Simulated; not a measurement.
(001) slab cut from the bulk of AlGaN2, P3m1 (No. 156); the slab's formula is AlGaN2:

```xyz
12
Lattice="3.1467 0.0000 0.0000 -1.5733 2.7251 0.0000 0.0000 0.0000 28.3288" Properties=species:S:1:pos:R:3 pbc="T T T"
Ga    1.5733    0.9084    7.5000
N     0.0000    0.0000    8.1620
Al    0.0000    0.0000   10.0600
N     1.5733    0.9084   10.6361
Ga    1.5733    0.9084   12.5964
N     0.0000    0.0000   13.2584
Al    0.0000    0.0000   15.1564
N     1.5733    0.9084   15.7325
Ga    1.5733    0.9084   17.6927
N     0.0000    0.0000   18.3548
Al    0.0000    0.0000   20.2528
N     1.5733    0.9084   20.8288
```

Level of theory: DFT PBEsol, scalar-relativistic, plane waves, PAW. Settings: cutoff 420 eV, Γ-centred mesh 9×9×1 on the computed 12-atom cell, Gaussian smearing of 0.05 eV; no spin polarisation. A dipole correction removes the field between periodic images along c.

(1) What forces act on the atoms?

Spin polarisation was left out, and a magnetic state may lie lower.

Results:

(1)
```tsv
atom	Fx (eV/Å)	Fy (eV/Å)	Fz (eV/Å)
Ga1	0.000	0.000	-0.161
N2	0.000	0.000	-0.232
Al3	0.000	0.000	0.743
N4	0.000	0.000	-0.566
Ga5	0.000	0.000	0.548
N6	0.000	0.000	-0.558
Al7	0.000	0.000	0.611
N8	0.000	0.000	-0.601
Ga9	0.000	0.000	0.679
N10	0.000	0.000	-0.755
Al11	0.000	0.000	2.041
N12	0.000	0.000	-1.751
```

Cost: 1 run of about 0.42 core-minutes, on Intel Xeon Platinum 8259CL (Skylake/Cascade Lake) (shared hosts).